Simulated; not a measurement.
## Energy landscape near a LiBi structure

Level of theory: DFT PBEsol, scalar-relativistic, plane waves, PAW.

Plane waves to 420 eV, a k mesh through Γ of 12×12×10 on the computed 2-atom cell and Gaussian smearing (0.10 eV); no spin polarisation.

Reference cell:

```xyz
2
Lattice="3.3206 0.0000 0.0000 0.0000 3.3206 0.0000 0.0000 0.0000 4.3198" Properties=species:S:1:pos:R:3 pbc="T T T"
Li    1.6603    1.6603    2.1599
Bi    0.0000    0.0000    0.0000
```

Each variant moves atoms of this cell by the vectors given, if any (Å), and then applies a symmetric strain (tensor components, Cartesian axes). The reference cell isn't relaxed at this level. Energies are per atom at zero smearing, counted from the lowest variant. Pressure is positive in compression.

1. strain (xx yy zz yz xz xy, %) 2.56 2.56 -3.45 0.00 0.00 0.00
2. strain (xx yy zz yz xz xy, %) -0.20 -0.20 -6.20 0.00 0.00 0.00
3. strain (xx yy zz yz xz xy, %) 3.49 3.49 4.99 0.00 0.00 0.00
4. strain (xx yy zz yz xz xy, %) -0.19 -0.19 2.81 0.00 0.00 0.00
5. strain (xx yy zz yz xz xy, %) -0.85 -0.85 5.15 0.00 0.00 0.00

| variant | ΔE (meV/atom) | P (GPa) | space group |
| --- | --- | --- | --- |
| 1 | 4.7 | -1.88 | P4/mmm |
| 2 | 0.0 | 1.34 | P4/mmm |
| 3 | 47.3 | -4.17 | P4/mmm |
| 4 | 2.5 | -1.52 | P4/mmm |
| 5 | 8.5 | -1.53 | P4/mmm |

Spin–orbit coupling is left out, which can shift energies with elements as heavy as these.

Timing: 5 timed runs behind this (PBEsol single point; inputs of 2 atoms) needed 11 to 16 s of wall time each (median 14 s), on one thread (processor not recorded). Launch command: `dft run input.yaml --threads 1 --pin off --max-ram 1331MiB --backend cpu --events-out ev --progress --plain --runs-dir out`. The program was a development build.
